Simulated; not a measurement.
ScS: all-electron results

```
Sc S
1.0
     0.00000    2.60879    2.60879
     2.60879    0.00000    2.60879
     2.60879    2.60879    0.00000
Sc S
1 1
Direct
  0.50000 0.50000 0.50000
  0.00000 0.00000 0.00000
```

Atoms are numbered in the order listed.

The conventional cell has a = 5.218 Å, b = 5.218 Å, c = 5.218 Å, α = 90.00°, β = 90.00°, γ = 90.00°. Sc (atom 1) is surrounded by 6 S at 2.61 Å. Around S (atom 2) lie 6 Sc at 2.61 Å.

Structure from Materials Project entry mp-1476 (possibly hypothetical), not relaxed further.

Spin polarisation is left out, and whether a magnetic state lies lower isn't shown here.

All numbers are computed: DFT, PBE, all-electron LAPW, scalar-relativistic; DFT, PBE, PAW with the program's default frozen-core files, scalar-relativistic.

For LAPW: a Γ-centred 11×11×11 k mesh, Fermi–Dirac smearing of 0.05 eV, basis error target 0.25 meV/atom, no spin polarisation. PAW takes a cutoff of 420 eV at this cell. The runs share mesh, smearing and spin set-up. Values come from LAPW unless marked.

- Löwdin charges (with 0.11 e of the cell spilling out of the atomic basis, so their sizes and signs hang on that basis): Sc1 0.56, S2 -0.45 e
- Bader charges (from the PAW run): Sc1 +1.56, S2 -1.56 e
- Volume per atom: 17.75 Å³
- Pressure at this cell: 0.04 GPa

Task: Give the computed value. Band gap.

Result: none: with an odd electron count and no spin polarisation the bands can't all be full, a metal in this set-up (spin order or a larger cell could open a gap).

Task: Predict this quantity. Density of states at the Fermi level (0.2 eV bin).

Result: 1.09 states/eV per cell.

Timing: two timed runs behind this (inputs of 2 atoms) needed 10 s of wall time each, on one thread (processor not recorded). The program was a development build.
